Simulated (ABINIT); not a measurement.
# BP (F-43m) in ABINIT: further runs

Aim: see how the results for BP move with the level of theory and the settings. Levels: HSE06, PBE. Tasks: equation of state, single point.

All numbers are computed with ABINIT 10.8.3 (patched build); they aren't measurements. Logs are shortened: lines on timing, memory, paths and dates and some standing lists are left out, and cuts for length are marked. The log counts tension as positive stress, the text compression.

## Step 1: The structure

The structure is cubic, space group F-43m (No. 216). Conventional cell: a = 4.538 Å, b = 4.538 Å, c = 4.538 Å, α = 90.00°, β = 90.00°, γ = 90.00°. P (site symmetry -43m) is surrounded by 4 B at 1.97 Å. B (site symmetry -43m) is surrounded by 4 P at 1.97 Å.

## Step 2: Equation of state, HSE06

run.abi

```
# Datasets: one volume each
ndtset 7
scalecart1 3*0.9795861087
scalecart2 3*0.9864848297
scalecart3 3*0.9932883884
scalecart4 3*1.0000000000
scalecart5 3*1.0066227096
scalecart6 3*1.0131594038
scalecart7 3*1.0196128224

# Pseudopotentials
pp_dirpath "./"
pseudos "P_ONCV_PBE-1.2.upf, B_ONCV_PBE-1.2.upf"

# Structure
acell 3*1.0
rprim
     0.0000000000     4.2877885768     4.2877885768
     4.2877885768     0.0000000000     4.2877885768
     4.2877885768     4.2877885768     0.0000000000
ntypat 2
znucl 15 5
natom 2
typat 1 2
xred
     0.7500000000     0.7500000000     0.7500000000
     0.0000000000     0.0000000000     0.0000000000

# Plane-wave basis
ecut 22.0

# k points
kptopt 1
ngkpt 6 6 6
nshiftk 1
shiftk 0.0 0.0 0.0

# Exchange and correlation
ixc -428

# Bands and occupations
nband 6
occopt 1

# SCF cycle
nstep 60
diemac 6.0
toldfe 1.0e-7

# Output
iomode 3
prtwf 0
prtden 0
prteig 0
prtebands 0
enunit 2
prtvol 2
```

Potentials or basis: SG15 NC PBE v1.2.

The run is started by

```sh
$ mpirun --bind-to none -np 8 abinit run.abi > log 2>&1
```

run.abo:

```text
.Version 10.8.3 of ABINIT
 DATASET    1 : space group F-4 3 m (#216); Bravais cF (face-center cubic)
================================================================================
 Values of the parameters that define the memory need for DATASET  1.
     intxc =       0    ionmov =       0      iscf =       7    lmnmax =       4
     lnmax =       4     mgfft =      27  mpssoang =       2    mqgrid =    3001
     natom =       2  nloc_mem =       1    nspden =       1   nspinor =       1
    nsppol =       1      nsym =      24    n1xccc =       0    ntypat =       2
    occopt =       1   xclevel =       2
       mpw =         745          nfft =       19683          nkpt =          16
================================================================================
================================================================================
[... 61 lines left out ...]
 DATASET    7 : space group F-4 3 m (#216); Bravais cF (face-center cubic)
================================================================================
 Values of the parameters that define the memory need for DATASET  7.
     intxc =       0    ionmov =       0      iscf =       7    lmnmax =       4
     lnmax =       4     mgfft =      30  mpssoang =       2    mqgrid =    3001
     natom =       2  nloc_mem =       1    nspden =       1   nspinor =       1
    nsppol =       1      nsym =      24    n1xccc =       0    ntypat =       2
    occopt =       1   xclevel =       2
       mpw =         869          nfft =       27000          nkpt =          16
================================================================================
================================================================================

--------------------------------------------------------------------------------
------------- Echo of variables that govern the present computation ------------
--------------------------------------------------------------------------------
 -outvars: echo values of preprocessed input variables --------
            acell      1.0000000000E+00  1.0000000000E+00  1.0000000000E+00 Bohr
              amu      3.09737620E+01  1.08110000E+01
           diemac      6.00000000E+00
             ecut      2.20000000E+01 Hartree
           enunit           2
              ixc        -428
           jdtset        1    2    3    4    5    6    7
         kptrlatt        6    0    0      0    6    0      0    0    6
          kptrlen1     3.56403721E+01
          kptrlen2     3.58913689E+01
          kptrlen3     3.61389034E+01
          kptrlen4     3.63830925E+01
          kptrlen5     3.66240472E+01
          kptrlen6     3.68618724E+01
          kptrlen7     3.70966677E+01
            natom           2
            nband           6
          nbandhf           4
           ndtset           7
            ngfft1         27      27      27
            ngfft2         27      27      27
            ngfft3         27      27      27
            ngfft4         27      27      27
            ngfft5         27      27      27
            ngfft6         27      27      27
            ngfft7         30      30      30
             nkpt          16
           nkpthf         216
            nstep          60
             nsym          24
           ntypat           2
           prtden           0
        prtebands           0
           prteig           0
           prtvol           2
            prtwf           0
            rprim1     0.0000000000E+00  4.2002581269E+00  4.2002581269E+00
                       4.2002581269E+00  0.0000000000E+00  4.2002581269E+00
                       4.2002581269E+00  4.2002581269E+00  0.0000000000E+00
            rprim2     0.0000000000E+00  4.2298383840E+00  4.2298383840E+00
                       4.2298383840E+00  0.0000000000E+00  4.2298383840E+00
                       4.2298383840E+00  4.2298383840E+00  0.0000000000E+00
            rprim3     0.0000000000E+00  4.2590106052E+00  4.2590106052E+00
                       4.2590106052E+00  0.0000000000E+00  4.2590106052E+00
                       4.2590106052E+00  4.2590106052E+00  0.0000000000E+00
            rprim4     0.0000000000E+00  4.2877885768E+00  4.2877885768E+00
                       4.2877885768E+00  0.0000000000E+00  4.2877885768E+00
                       4.2877885768E+00  4.2877885768E+00  0.0000000000E+00
            rprim5     0.0000000000E+00  4.3161853554E+00  4.3161853554E+00
                       4.3161853554E+00  0.0000000000E+00  4.3161853554E+00
                       4.3161853554E+00  4.3161853554E+00  0.0000000000E+00
            rprim6     0.0000000000E+00  4.3442133181E+00  4.3442133181E+00
                       4.3442133181E+00  0.0000000000E+00  4.3442133181E+00
                       4.3442133181E+00  4.3442133181E+00  0.0000000000E+00
            rprim7     0.0000000000E+00  4.3718842126E+00  4.3718842126E+00
                       4.3718842126E+00  0.0000000000E+00  4.3718842126E+00
                       4.3718842126E+00  4.3718842126E+00  0.0000000000E+00
          spgroup         216
           toldfe      1.00000000E-07 Hartree
            typat      1  2
          usefock           1
           xangst1     3.3340213187E+00  3.3340213187E+00  3.3340213187E+00
                       0.0000000000E+00  0.0000000000E+00  0.0000000000E+00
           xangst2     3.3575011156E+00  3.3575011156E+00  3.3575011156E+00
                       0.0000000000E+00  0.0000000000E+00  0.0000000000E+00
           xangst3     3.3806570276E+00  3.3806570276E+00  3.3806570276E+00
                       0.0000000000E+00  0.0000000000E+00  0.0000000000E+00
           xangst4     3.4034999977E+00  3.4034999977E+00  3.4034999977E+00
                       0.0000000000E+00  0.0000000000E+00  0.0000000000E+00
           xangst5     3.4260403898E+00  3.4260403898E+00  3.4260403898E+00
                       0.0000000000E+00  0.0000000000E+00  0.0000000000E+00
           xangst6     3.4482880285E+00  3.4482880285E+00  3.4482880285E+00
                       0.0000000000E+00  0.0000000000E+00  0.0000000000E+00
           xangst7     3.4702522387E+00  3.4702522387E+00  3.4702522387E+00
                       0.0000000000E+00  0.0000000000E+00  0.0000000000E+00
            xcart1     6.3003871903E+00  6.3003871903E+00  6.3003871903E+00
                       0.0000000000E+00  0.0000000000E+00  0.0000000000E+00
            xcart2     6.3447575760E+00  6.3447575760E+00  6.3447575760E+00
                       0.0000000000E+00  0.0000000000E+00  0.0000000000E+00
            xcart3     6.3885159079E+00  6.3885159079E+00  6.3885159079E+00
                       0.0000000000E+00  0.0000000000E+00  0.0000000000E+00
            xcart4     6.4316828652E+00  6.4316828652E+00  6.4316828652E+00
                       0.0000000000E+00  0.0000000000E+00  0.0000000000E+00
            xcart5     6.4742780331E+00  6.4742780331E+00  6.4742780331E+00
                       0.0000000000E+00  0.0000000000E+00  0.0000000000E+00
            xcart6     6.5163199771E+00  6.5163199771E+00  6.5163199771E+00
                       0.0000000000E+00  0.0000000000E+00  0.0000000000E+00
            xcart7     6.5578263190E+00  6.5578263190E+00  6.5578263190E+00
                       0.0000000000E+00  0.0000000000E+00  0.0000000000E+00
             xred      7.5000000000E-01  7.5000000000E-01  7.5000000000E-01
                       0.0000000000E+00  0.0000000000E+00  0.0000000000E+00
            znucl       15.00000    5.00000

================================================================================

 chkinp: Checking input parameters for consistency, jdtset=   1.

 chkinp: Checking input parameters for consistency, jdtset=   2.
[... 29 lines left out ...]
 getcut: wavevector=  0.0000  0.0000  0.0000  ngfft=  27  27  27
         ecut(hartree)=     22.000   => boxcut(ratio)=   2.07610

--- Pseudopotential description ------------------------------------------------
- pspini: atom type   1  psp file is ./P_ONCV_PBE-1.2.upf
12 -101130 1 -1 602                           pspcod,pspxc,lmax,lloc,mmax
     nproj     2     2

- pspini: atom type   2  psp file is ./B_ONCV_PBE-1.2.upf
12 -101130 1 -1 602                           pspcod,pspxc,lmax,lloc,mmax
     nproj     2     2

   1.11060948E+01                                ecore*ucvol(ha*bohr**3)
--------------------------------------------------------------------------------

================================================================================

--- !BeginCycle
iteration_state: {dtset: 1, }
solver: {iscf: 7, nstep: 60, nline: 4, wfoptalg: 0, }
tolerances: {toldfe: 1.00E-07, }
...
[... 1497 lines left out ...]
 getcut: wavevector=  0.0000  0.0000  0.0000  ngfft=  30  30  30
         ecut(hartree)=     22.000   => boxcut(ratio)=   2.30061

 getcut : COMMENT -
  Note that boxcut > 2.2 ; recall that boxcut=Gcut(box)/Gcut(sphere) = 2
  is sufficient for exact treatment of convolution.
  Such a large boxcut is a waste : you could raise ecut
  e.g. ecut=   29.110455 Hartrees makes boxcut=2

--------------------------------------------------------------------------------

================================================================================

--- !BeginCycle
iteration_state: {dtset: 7, }
solver: {iscf: 7, nstep: 60, nline: 4, wfoptalg: 0, }
tolerances: {toldfe: 1.00E-07, }
...
[... 217 lines left out ...]
-Cartesian components of stress tensor (GPa)         [Pressure= -1.0352E+01 GPa]
- sigma(1 1)=  1.03524696E+01  sigma(3 2)=  0.00000000E+00
- sigma(2 2)=  1.03524696E+01  sigma(3 1)=  0.00000000E+00
- sigma(3 3)=  1.03524696E+01  sigma(2 1)=  0.00000000E+00

== END DATASET(S) ==============================================================
================================================================================

 -outvars: echo values of variables after computation  --------
            acell      1.0000000000E+00  1.0000000000E+00  1.0000000000E+00 Bohr
           etotal1    -9.4622242486E+00
           etotal2    -9.4630996047E+00
           etotal3    -9.4635382065E+00
           etotal4    -9.4635919524E+00
           etotal5    -9.4632884846E+00
           etotal6    -9.4626481726E+00
           etotal7    -9.4617271510E+00
            fcart1     8.9093546304E-30  7.4498951323E-30  8.9093546304E-30
                      -8.9093546304E-30 -7.4498951323E-30 -8.9093546304E-30
            fcart2    -0.0000000000E+00 -0.0000000000E+00 -0.0000000000E+00
                      -0.0000000000E+00 -0.0000000000E+00 -0.0000000000E+00
            fcart3    -0.0000000000E+00 -0.0000000000E+00 -0.0000000000E+00
                      -0.0000000000E+00 -0.0000000000E+00 -0.0000000000E+00
            fcart4    -0.0000000000E+00 -0.0000000000E+00 -0.0000000000E+00
                      -0.0000000000E+00 -0.0000000000E+00 -0.0000000000E+00
            fcart5     8.3363332142E-47  4.5044716092E-30 -8.3363332142E-47
                      -8.3363332142E-47 -4.5044716092E-30  8.3363332142E-47
[... 38 lines left out ...]
                       0.0000000000E+00  0.0000000000E+00  0.0000000000E+00
           xangst1     3.3340213187E+00  3.3340213187E+00  3.3340213187E+00
                       0.0000000000E+00  0.0000000000E+00  0.0000000000E+00
           xangst2     3.3575011156E+00  3.3575011156E+00  3.3575011156E+00
                       0.0000000000E+00  0.0000000000E+00  0.0000000000E+00
           xangst3     3.3806570276E+00  3.3806570276E+00  3.3806570276E+00
                       0.0000000000E+00  0.0000000000E+00  0.0000000000E+00
           xangst4     3.4034999977E+00  3.4034999977E+00  3.4034999977E+00
                       0.0000000000E+00  0.0000000000E+00  0.0000000000E+00
           xangst5     3.4260403898E+00  3.4260403898E+00  3.4260403898E+00
                       0.0000000000E+00  0.0000000000E+00  0.0000000000E+00
           xangst6     3.4482880285E+00  3.4482880285E+00  3.4482880285E+00
                       0.0000000000E+00  0.0000000000E+00  0.0000000000E+00
           xangst7     3.4702522387E+00  3.4702522387E+00  3.4702522387E+00
                       0.0000000000E+00  0.0000000000E+00  0.0000000000E+00
             xred      7.5000000000E-01  7.5000000000E-01  7.5000000000E-01
                       0.0000000000E+00  0.0000000000E+00  0.0000000000E+00
 Calculation completed.
```

It took 11 min on 8 MPI ranks of Arm Neoverse V2, shared host; peak memory 0.88 GiB.

Results:

```yaml
Equilibrium_volume: 11.60 Å³/atom
Bulk_modulus: 171 GPa
Pressure_derivative_of_the_bulk_modulus: 3.7
```

Energy against volume, from the lowest point:
| volume (Å³/atom) | energy (meV/atom) |
| --- | --- |
| 10.981 | 18.61 |
| 11.214 | 6.70 |
| 11.448 | 0.73 |
| 11.682 | 0.00 |
| 11.915 | 4.13 |
| 12.149 | 12.84 |
| 12.383 | 25.37 |

Caveat: the k mesh is coarse (spacing up to 0.40 Å⁻¹), so the values aren't converged, least of all with exact exchange; Libxc's HSE differs a little from that of other programs; pressures at fixed basis lie under the slope of the energies; the potentials were made for another functional, which shifts forces and pressure.

(Continued in part 2 of 2.)
